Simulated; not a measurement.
Input of a run:

File input.yaml:

```yaml
crystal:
  lattice:
    - [11.2, 0.0, 0.0]
    - [0.0, 3.987, 0.0]
    - [0.0, 0.0, 4.334]
  atoms:
    - { symbol: Sn, position: [0.8806, 0.75, 0.8802] }
    - { symbol: Sn, position: [0.6194, 0.25, 0.3802] }
    - { symbol: Sn, position: [0.3806, 0.75, 0.6198] }
    - { symbol: Sn, position: [0.1194, 0.25, 0.1198] }
    - { symbol: S, position: [0.1492, 0.75, 0.5207] }
    - { symbol: S, position: [0.3508, 0.25, 0.0207] }
    - { symbol: S, position: [0.6492, 0.75, 0.9793] }
    - { symbol: S, position: [0.8508, 0.25, 0.4793] }
hamiltonian:
  xc: pbe
  pseudopotentials: { kind: nc, accuracy: standard }
kpoints:
  mp_grid: { grid: [3, 7, 6] }
  band_path:
    path:
      - [[0.0, 0.0, 0.0], [0.0, 0.5, 0.0], [0.0, 0.5, 0.5], [0.0, 0.0, 0.5], [0.0, 0.0, 0.0], [0.5, 0.0, 0.0], [0.5, 0.5, 0.0], [0.5, 0.5, 0.5], [0.5, 0.0, 0.5], [0.5, 0.0, 0.0]]
      - [[0.0, 0.0, 0.5], [0.5, 0.0, 0.5]]
      - [[0.5, 0.5, 0.0], [0.0, 0.5, 0.0]]
      - [[0.0, 0.5, 0.5], [0.5, 0.5, 0.5]]
    npoints: 10
scf:
  occupations: { method: fermi_dirac, width: 0.05 }
  n_extra_bands: 20
output:
  forces: true
  stress: true
  eigenvalues: true
  fatbands: false
```

Potentials or basis: PseudoDojo standard (PBE files).

Run with:

```sh
$ dft run input.yaml --threads 2 --pin off --max-ram 5120MiB --backend cpu --events-out ev --progress --plain --runs-dir out
```

(1) What does it give for the largest force?

(2) Estimate the band gap on the k mesh.

## Answers

(1) 0.142 eV/Å.

(2) 0.95 eV, indirect (least direct gap 1.01 eV).

Caveat: the k mesh misses the band edges, so the gap on the mesh is wider than the one along the path; spin-orbit coupling is left out, which moves the levels of the heavy elements.

**What was measured.**

From “Linear dichroism of the optical properties of SnS and SnSe van der Waals crystals”, 2024, arxiv:2409.17412, for a bulk crystal of SnS at 300 K: band gap 1.09 eV (indirect).

Measured gap of SnS: 1.09 eV (indirect; 300 K; “Linear dichroism of the optical properties of SnS and SnSe van der Waals crystals”, 2024, arxiv:2409.17412). This calculation gives 0.80 eV (-0.29 eV). 2 values of this kind are on record (1.09 to 1.16 eV); this one was drawn at random. Spin-orbit coupling on Sn is left out. The value is that of PBE, without temperature or zero-point motion. Semilocal functionals fall short of measured gaps as a rule.

Cost: the PBE band structure behind this (8 atoms in its input) took 1.9 min on 2 threads of Arm Neoverse V1, with a peak memory of 2.4 GiB. The host was shared, and the program was a development build.
